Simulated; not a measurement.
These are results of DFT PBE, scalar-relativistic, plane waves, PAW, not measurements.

Cutoff 420 eV; k points 8×8×8 on the computed 2-atom cell (Γ-centred); Gaussian smearing, width 0.02 eV; no spin polarisation.

Structure with the computed forces (eV/Å) in the last three columns:

```xyz
2
Lattice="0.0000 2.7500 2.7500 2.7500 0.0000 2.7500 2.7500 2.7500 0.0000" Properties=species:S:1:pos:R:3:forces:R:3 pbc="T T T" pressure_GPa=3.64
Ba    0.0000    0.0000    0.0000   -0.0910   -0.0280   -0.1730
O     2.6258    2.7008    2.5690    0.0910    0.0280    0.1730
```

Stress tensor (GPa, compression positive):

```
 3.56 -0.03 -0.12
-0.03  2.74 -0.04
-0.12 -0.04  4.64
```

Time and hardware: the PBE single point behind this (2 atoms in its input) took 28 s of wall time on one thread (processor not recorded). The program was a development build.
